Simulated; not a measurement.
# GaAs (P6_3mc): settings compared, part 2 of 2

Earlier steps stand in the parts before.

**4. Band structure, r2SCAN0**

input.yaml

```yaml
crystal:
  lattice:
    - [3.9935904432, 0.0, 0.0]
    - [-1.9967952216, 3.4585507761, 0.0]
    - [0.0, 0.0, 6.58610919]
  atoms:
    - { symbol: As, position: [0.6666666667, 0.3333333333, 0.8740159] }
    - { symbol: As, position: [0.3333333333, 0.6666666667, 0.3740159] }
    - { symbol: Ga, position: [0.6666666667, 0.3333333333, 0.4999841] }
    - { symbol: Ga, position: [0.3333333333, 0.6666666667, 0.9999841] }
hamiltonian:
  xc: r2scan0
  pseudopotentials: { kind: paw }
kpoints:
  mp_grid: { grid: [5, 5, 3] }
  band_path:
    path:
      - [[0.0, 0.0, 0.0], [0.5, 0.0, 0.0], [0.3333333333, 0.3333333333, 0.0], [0.0, 0.0, 0.0], [0.0, 0.0, 0.5], [0.5, 0.0, 0.5], [0.3333333333, 0.3333333333, 0.5], [0.0, 0.0, 0.5]]
      - [[0.5, 0.0, 0.5], [0.5, 0.0, 0.0]]
      - [[0.3333333333, 0.3333333333, 0.0], [0.3333333333, 0.3333333333, 0.5]]
    npoints: 4
scf:
  occupations: { method: fermi_dirac, width: 0.05 }
  n_extra_bands: 10
output:
  forces: true
  stress: true
  eigenvalues: true
  fatbands: false
```

Potentials or basis: built-in PAW.

The run is started by

```bash
$ dft run input.yaml --threads 2 --pin off --max-ram 5632MiB --backend cpu --events-out ev --progress --plain --runs-dir out
```

Output:

```text
Warning: output.stress: scf.convergence.dr2_threshold = 1e-7 eV (the SCF's general default) is looser than the 4e-10 eV advised for a printed stress (1e-10 eV for each atom of the cell: 4). What an SCF threshold leaves in a stress goes as its square root, and in the free energy as the threshold itself, and one threshold admits the most on a small cell: of the crystals measured, under no hybrid functional and no lock of the moments, on runs that ended without the residual-converged pass, on stresses that held no estimate of that error, the worst erred by over 100 MPa in a component at 1e-7 eV an atom and by under 5 at 1e-10. Set scf.convergence.dr2_threshold to 4e-10 eV or tighter. The threshold is an SCF's pass mark: one that does not reach it within its budget of iterations ends unconverged, or closes short of it on a stop that the run arms, and scf.convergence.dr2_threshold's page says what that costs each kind of run
Warning: output.stress: scf.exx.energy_threshold = 1e-6 eV is looser than the 4e-8 eV advised for a stress under a hybrid functional (1e-8 eV for each atom of the cell: 4). Every SCF of the exchange loop can meet its threshold on dr2 while the loop round them stops early: no threshold on dr2 bounds what that leaves in the stress. Set scf.exx.energy_threshold to 4e-8 eV or tighter. The threshold is the loop's pass mark: a loop that does not reach it within its budget of cycles ends unconverged, and scf.exx.energy_threshold's page has the law
Warning: RAYON_NUM_THREADS=2 ignored (pool sized by the plan → 2); use --threads N
scf.n_extra_bands = 10 over 28 filled bands (N_el = 56.0): the run solves 38 bands
Engine: dft, aarch64-unknown-linux-gnu
Pseudopotentials: kind: paw
Pseudopotential: As, paw, valence charge 15, recommended cutoff 500 eV (meta_gga), As.paw
Pseudopotential: Ga, paw, valence charge 13, recommended cutoff 500 eV (meta_gga), Ga.paw
Functional definition: r2SCAN0
  parameter a = 0.25
  parameter k0 = 0.174
  parameter k1 = 0.065
  parameter a1 = 4.9479
  exchange = (1 - a)*r2scan_x(k0 = k0, k1 = k1, a1 = a1) + a*exact_x
  correlation = r2scan_c
Crystal: 4 atoms, lattice volume = 90.968 Å³
Basis set: ecut = 500 eV, 2311 PW (Γ), exchange–correlation on 120×120×200 points (64 copies of the dense FFT grid, shifted against one another)
Bands: 38, of which v1, the nominal top of the filled ones, is band 28 counted from 1 (27 counted from 0)
Symmetry: 12 space group operations
Space group: P63mc (ITA 186), of the structure as read, at distance tolerance 4.5e-5 Å
k-points: 10 of 75 (time reversal used)
Non-local potential: As, projectors of the file, l = 0: 2, l = 1: 2, l = 2: 3, l = 3: 1
Non-local potential: Ga, projectors of the file, l = 0: 2, l = 1: 2, l = 2: 3, l = 3: 1
PAW form: soft (Blöchl's): semilocal exchange-correlation on the pseudo side does not see the compensation charge
PAW frozen core: As, regenerated for the run's functional, and the local potential with it (the file was generated under x = pbe(κ = 0.804, μ = 0.2195149727645171), c = pbe(β = 0.06672455060314922))
PAW frozen core: Ga, regenerated for the run's functional, and the local potential with it (the file was generated under x = pbe(κ = 0.804, μ = 0.2195149727645171), c = pbe(β = 0.06672455060314922))
PAW one-centre angular grid: As, 590 points (default); XC on 160 Gauss nodes
PAW one-centre angular grid: Ga, 590 points (default); XC on 160 Gauss nodes
Initial density: superposition of atomic densities (neutral atoms: chi_scale 0, normalization atom), corrected by the library's trained network
Initial wavefunctions: pseudopotential atomic-orbital guess
Functional: x = r2scan, c = r2scan; τ floored in thin density (d = 2e-4 eV/Å³), warm-up for x = 0.75 r2scan + 0.25 exact, c = r2scan; τ floored in thin density (d = 2e-4 eV/Å³)
SCF iter   1: F=—  HF=-17311.387475 eV  |F-HF|=—  |Δ(HF+E_count)|=         —  Δρ=8.33e-3  dr2=2.33e-2  dr2_τ=9.03e-3  ethr=1.77e-3  ⟨swp⟩=8.6  Hψ=1588  notcnv=0
[... 20 lines left out ...]
SCF 2 stopped early in 7 iterations: F = -17307.604275 eV  dr2 = 1.36e-6
  Residual-converged pass: ⟨swp⟩=3.0  Hψ=803  notcnv=0  max |occ|·‖R‖ = 6.4e-6 eV (tolerance 6.7e-6 eV)  dr2=1.36e-6  dr2_τ=3.74e-9  dr2_onsite=1.55e-7  max |Δocc| = 3.5e-17
hybrid outer 1: dexx = +1.535e-2 eV, tail = 6.60e-5 eV
Frozen-core exchange: fock
SCF iter   1: F=—  HF=-17307.604179 eV  |F-HF|=—  |Δ(HF+E_count)|=         —  Δρ=4.86e-5  dr2=1.59e-6  dr2_τ=3.51e-8  ethr=5.89e-7  ⟨swp⟩=4.8  Hψ=862  notcnv=0
preconditioner: auto → none  [insulator: Δε(μ)=2.245 eV  Ē_g=20.179 eV  σ=0.050 eV  W_gap=1.00  n_scr=22 (ndim 8)  ℏωp=23.4 eV  f_vac=0.080  D(μ)=0.00/eV (n_scr^D=0)]
SCF iter   2: F=—  HF=-17307.604182 eV  |F-HF|=—  |Δ(HF+E_count)|=   2.83e-6  Δρ=3.17e-5  dr2=6.41e-7  dr2_τ=1.02e-8  ethr=2.36e-9  ⟨swp⟩=4.1  Hψ=1244  notcnv=0
SCF iter   3: F=—  HF=-17307.604182 eV  |F-HF|=—  |Δ(HF+E_count)|=   1.50e-7  Δρ=1.25e-5  dr2=7.31e-8  dr2_τ=1.52e-9  ethr=1.01e-9  ⟨swp⟩=3.0  Hψ=683  notcnv=0
SCF iter   4: F=-17307.604182 eV  HF=-17307.604182 eV  |F-HF|=6.22e-10  |Δ(HF+E_count)|=   5.92e-8  Δρ=1.46e-6  dr2=9.91e-10  dr2_τ=1.89e-11  ethr=1.18e-10  ⟨swp⟩=3.9  Hψ=780  notcnv=0  defer=7
SCF 3 converged in 4 iterations: F = -17307.604182 eV  dr2 = 9.91e-10
  Residual-converged pass: ⟨swp⟩=4.0  Hψ=1144  notcnv=0  max |occ|·‖R‖ = 5.8e-7 eV (tolerance 6.3e-7 eV)  dr2=1.15e-9  dr2_τ=2.81e-11  dr2_onsite=1.14e-9  max |Δocc| = 1.8e-18
hybrid outer 2: dexx = +1.780e-6 eV, tail = 5.80e-8 eV, Δε = 3.26e-3 eV (about 1.36e-4 eV left of the loop's levels), ΔF = 1.44e-3 eV/Å (tail 7.81e-4)
NSCF: frozen V_eff on 39 k-points
hybrid SCF converged: 2 outer / 11 inner (+5 warm-up), last move |dexx| = 1.78e-6 eV, tail = 5.80e-8 eV
Stability not checked: this state was not tested for a lower state beside it, because the functional holds exact exchange (a hybrid, or Hartree-Fock), whose exchange loop this test does not read (fock_operator; see scf.lower_state_search)
Free energy (F): -17307.604182 eV
Frozen-core exchange: fock
Harris-Foulkes:  -17307.604182 eV  (|F-HF|=6.22e-10)
Internal energy: -17307.604182 eV  (E = F + TS)
E sigma→0 (E₀):  -17307.604182 eV
Fermi energy:    8.461214 eV
--- Per-component energies (eV) ---
  E_band       = -829.399219
  E_kinetic    = 434.394788
  E_local      = -7879.956944  (includes V_loc(G=0)·N_el)
  E_nonlocal   = -483.724554
  E_hartree    = 3979.670724
  E_xc         = -211.655971
  E_vxc        = -218.601576  (∫ρ·V_xc dr)
  E_exx        = -242.190529  (= α·E_x^exact, valence–valence)
  E_paw        = -7521.732306  (= ΣΔE_a)
  E_vpaw       = -165.899040  (= ΣTr[D̂ρ^β])
  E_aug_tail   = -0.000083  (compensation charges beyond the density's cutoff)
  E_vtau       = 9.429076  (kinetic-family band-sum trace: ∫τ·v_τ [+ j·A + Jᵃ·Aᵃ] dr)
  E_ewald      = -5378.146699
  E_core_change = -4.262661  (= ΣΔE_core)
  E_smearing   = -0.000000  (= −TS)
  E_closure    = 0.000054  (closes the sum)
  Σ components = -17307.604182   (vs F -17307.604182, Δ=-3.64e-12)
--- Forces (eV/Å), atoms counted from 1 ---
  atom   1  As    -0.00000000    -0.00000000    -0.01004884
  atom   2  As     0.00000000     0.00000000    -0.01004884
  atom   3  Ga     0.00000000     0.00000000     0.01005557
  atom   4  Ga     0.00000000    -0.00000000     0.01005557
  max |Σ_I F_I| component: 1.35e-5 eV/Å
--- Stress (GPa, compression-positive) ---
       -0.957478       0.000000       0.000000
        0.000000      -0.957478      -0.000000
        0.000000       0.000000      -1.323509
  P = ⅓ Tr σ = -1.0795 GPa (-10.795 kbar)
--- Band table (eV; the first three rows and the last of 10) ---
  k-point 0: bands = ["-31.9081", "-31.9077", "-31.9032", "-31.9032", "-31.9027", "-31.9027", "-31.8914", "-31.8914", "-31.8909", "-31.8909", "-10.7168", "-10.6649", "-10.6608", "-10.6608", "-10.6482", "-10.6482", "-10.5855", "-10.5855", "-10.5754", "-10.5754", "-7.1179", "-5.1790", "-0.1989", "5.9176", "5.9176", "7.1505", "7.3287", "7.3287", "9.5745", "9.6247", "12.4385", "12.4385", "12.8602", "14.5435", "14.5435", "16.5264", "17.2176", "17.2176"]
  k-point 1: bands = ["-31.9080", "-31.9078", "-31.9031", "-31.9031", "-31.9029", "-31.9029", "-31.8913", "-31.8913", "-31.8910", "-31.8910", "-10.7040", "-10.6781", "-10.6581", "-10.6581", "-10.6518", "-10.6518", "-10.5826", "-10.5826", "-10.5776", "-10.5776", "-6.7702", "-5.8612", "1.2346", "4.3132", "6.2050", "6.2050", "6.8933", "6.8933", "9.9999", "10.8261", "12.8725", "12.8725", "13.5388", "13.8558", "13.8558", "16.6205", "17.1946", "18.3235"]
  k-point 2: bands = ["-31.9078", "-31.9075", "-31.9033", "-31.9031", "-31.9028", "-31.9025", "-31.8914", "-31.8911", "-31.8910", "-31.8906", "-10.7271", "-10.6815", "-10.6574", "-10.6536", "-10.6390", "-10.6385", "-10.5890", "-10.5846", "-10.5799", "-10.5734", "-6.6682", "-4.8335", "-0.0072", "3.5412", "4.4029", "5.1932", "6.5408", "6.7804", "10.6976", "11.2181", "13.0272", "13.2687", "13.2769", "15.1968", "15.4339", "16.1346", "16.9596", "16.9805"]
  k-point 9: bands = ["-31.9072", "-31.9072", "-31.9031", "-31.9029", "-31.9027", "-31.9023", "-31.8910", "-31.8910", "-31.8906", "-31.8904", "-10.7333", "-10.7258", "-10.6405", "-10.6370", "-10.6311", "-10.6286", "-10.5890", "-10.5851", "-10.5800", "-10.5759", "-4.7702", "-4.4562", "-0.2514", "0.1472", "3.0440", "3.9842", "4.5465", "5.2928", "10.9525", "11.8760", "12.8869", "13.1947", "14.1754", "15.9897", "17.1399", "17.9624", "18.8284", "18.9420"]
```

Wall time 8.9 min (2 threads of Arm Neoverse V1, shared host); peak memory 1.9 GiB.

Results:

| Property | Result |
| --- | --- |
| Free energy | -17307.6042 eV |
| Pressure | -1.1 GPa |
| Largest force | 0.010 eV/Å |
| Band gap on the k mesh | 2.25 eV, direct |
| Band gap along the path | 2.25 eV, direct |

Forces in eV/Å, atoms in the order of the input:
```
As   0.000  0.000 -0.010
As   0.000  0.000 -0.010
Ga   0.000  0.000  0.010
Ga   0.000  0.000  0.010
```

Levels at the corners of the path, in eV from the valence-band top:
```
point  band 24  band 25  band 26  band 27  band 28  band 29  band 30  band 31  band 32  band 33
    Γ    -1.41    -1.41    -0.18     0.00     0.00     2.25     2.30     5.11     5.11     5.53
    M    -6.49    -4.63    -3.07    -2.67    -1.38     2.78     3.99     5.34     6.25     7.40
    K    -6.98    -5.12    -3.44    -3.44    -3.20     3.60     6.70     6.70     8.41     8.41
    Γ    -1.41    -1.41    -0.18     0.00     0.00     2.25     2.30     5.11     5.11     5.53
    A    -4.68    -0.80    -0.80    -0.80    -0.80     3.10     3.10     6.00     6.00     6.00
    L    -7.54    -2.44    -2.44    -2.36    -2.36     2.77     2.77     4.49     4.49     8.79
    H    -7.52    -4.34    -4.34    -1.95    -1.95     3.64     3.64     6.36     6.36     8.24
    A    -4.68    -0.80    -0.80    -0.80    -0.80     3.10     3.10     6.00     6.00     6.00
    L    -7.54    -2.44    -2.44    -2.36    -2.36     2.77     2.77     4.49     4.49     8.79
    M    -6.49    -4.63    -3.07    -2.67    -1.38     2.78     3.99     5.34     6.25     7.40
    K    -6.98    -5.12    -3.44    -3.44    -3.20     3.60     6.70     6.70     8.41     8.41
    H    -7.52    -4.34    -4.34    -1.95    -1.95     3.64     3.64     6.36     6.36     8.24
```

Caveat: the PAW data sets come from PBE, with cores solved anew for the run's functional, which leaves a small shift of forces and pressure; the thresholds are loose for stress.

**5. Overview**

```tsv
level	potentials or basis	k mesh	cutoff (eV)	points for each segment of the path	gap on the mesh (eV)	pressure (GPa)	largest force (eV/Å)
PBE	built-in PAW earlier set	8 × 8 × 4	1300	14	0.47	2.7	0.01
PBE	PseudoDojo stringent (PBE files)	8 × 8 × 4	1551	14	0.47	2.8	0.01
r2SCAN0	built-in PAW	5 × 5 × 3	500	4	2.25	-1.1	0.01
```

Alike in all rows: task band structure; no spin polarisation; cell as given; smearing fermi-dirac 0.05 eV.

Caveats: the PAW data sets come from PBE, with cores solved anew for the run's functional, which leaves a small shift of forces and pressure (some runs); the thresholds are loose for stress (some runs).

Absolute energies hang on the potentials; compare differences alone.
